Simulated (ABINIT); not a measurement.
Crystal: Sn2Ir.

```
CELL_PARAMETERS angstrom
0.00000 3.16900 3.16900
3.16900 0.00000 3.16900
3.16900 3.16900 0.00000
ATOMIC_POSITIONS crystal
Ir 0.00000 0.00000 0.00000
Sn 0.75000 0.75000 0.75000
Sn 0.25000 0.25000 0.25000
```

Base run:

- Program: ABINIT 10.8.3 (patched build)
- Functional: LDA
- Potentials or basis: JTH PAW PBE v2.0
- Cutoff: 707 eV
- k mesh: 7 × 7 × 7
- Occupations: fermi-dirac, width 0.05 eV
- Spin: no spin polarisation

Its results: band gap on the k mesh none (metal or under the smearing width); pressure -2.7 GPa.

Task: The run is repeated on the same cell with these changes: functional from LDA to r2SCAN. What comes out?

Result: Band gap on the k mesh none (metal or under the smearing width); pressure 1.4 GPa.

Caveats: the PAW data sets were made with another functional, which shifts forces and pressure a little; spin-orbit coupling is left out, which moves the levels of the heavy elements.

Wall-clock times with 3 atoms in the input: LDA band structure, 4.3 min; r2SCAN band structure, 12 min. They ran on one thread of Arm Neoverse V2. The times give a sense of scale, and aren't a controlled comparison. The hosts were shared with other jobs, which can slow a run.
